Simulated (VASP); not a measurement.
Input of a VASP 6.6.1 run:

File INCAR:

```
SYSTEM = Ga15N16
  PREC = Accurate
  ENCUT = 450
  EDIFF = 1E-5
  ISMEAR = 0
  SIGMA = 0.03
  LREAL = Auto
  LASPH = .TRUE.
  NELM = 120
  ALGO = Normal
  ISIF = 2
  LWAVE = .FALSE.
  LCHARG = .FALSE.
  ISPIN = 2
  MAGMOM = 0 0 0 0 0 0 0 0 0 0 0 0 0 0 0 0.5 0 0 0 0 0 0 0 0 0.5 0 0.5 0 0.5 0 0
  LORBIT = 11
  GGA = PS
  NBANDS = 162
  NELECT = 276.0
```

Contents of KPOINTS:

```
Automatic mesh
0
G
  3 3 2
  0 0 0
```

The input POSCAR:

```
Ga15N16
1.0
    6.3800000000      0.0000000000      0.0000000000
   -3.1900000000      5.5252420762      0.0000000000
    0.0000000000      0.0000000000     10.3780000000
Ga N
15 16
Direct
    0.3333333333      0.1666666667      0.5000000000
    0.3333333333      0.6666666667      0.0000000000
    0.3333333333      0.6666666667      0.5000000000
    0.8333333333      0.1666666667      0.0000000000
    0.8333333333      0.1666666667      0.5000000000
    0.8333333333      0.6666666667      0.0000000000
    0.8333333333      0.6666666667      0.5000000000
    0.1666666667      0.3333333333      0.2500000000
    0.1666666667      0.3333333333      0.7500000000
    0.1666666667      0.8333333333      0.2500000000
    0.1666666667      0.8333333333      0.7500000000
    0.6666666667      0.3333333333      0.2500000000
    0.6666666667      0.3333333333      0.7500000000
    0.6666666667      0.8333333333      0.2500000000
    0.6666666667      0.8333333333      0.7500000000
    0.3333333333      0.1666666667      0.1875000000
    0.3333333333      0.1666666667      0.6875000000
    0.3333333333      0.6666666667      0.1875000000
    0.3333333333      0.6666666667      0.6875000000
    0.8333333333      0.1666666667      0.1875000000
    0.8333333333      0.1666666667      0.6875000000
    0.8333333333      0.6666666667      0.1875000000
    0.8333333333      0.6666666667      0.6875000000
    0.1666666667      0.3333333333      0.4375000000
    0.1666666667      0.3333333333      0.9375000000
    0.1666666667      0.8333333333      0.4375000000
    0.1666666667      0.8333333333      0.9375000000
    0.6666666667      0.3333333333      0.4375000000
    0.6666666667      0.3333333333      0.9375000000
    0.6666666667      0.8333333333      0.4375000000
    0.6666666667      0.8333333333      0.9375000000
```

Potentials or basis: VASP PAW PBE potentials, release 64 (Ga_d, N).

The run is started by

```bash
$ cat potpaw_PBE.64/Ga_d/POTCAR potpaw_PBE.64/N/POTCAR > POTCAR
$ mpirun -np 1 vasp_std > vasp.out
```

(1) What does it give for the net moment?

(2) Estimate the largest force.

(3) Predict the band gap on the k mesh.

## Answers

(1) 2.00 μB per cell.

(2) 1.440 eV/Å.

(3) 0.15 eV, indirect (least direct gap 0.40 eV).

Caveat: the cell is charged against a uniform background, so pressure and absolute levels hang on convention; the PAW data sets were made with another functional, which shifts forces and pressure a little; the cell's inner coordinates are idealised or old, which leaves forces on the atoms.

The PBEsol single point behind this (31 atoms in its input) took 18 min on one MPI rank of Intel Xeon Platinum 8488C (Sapphire Rapids). The host was shared with other jobs.
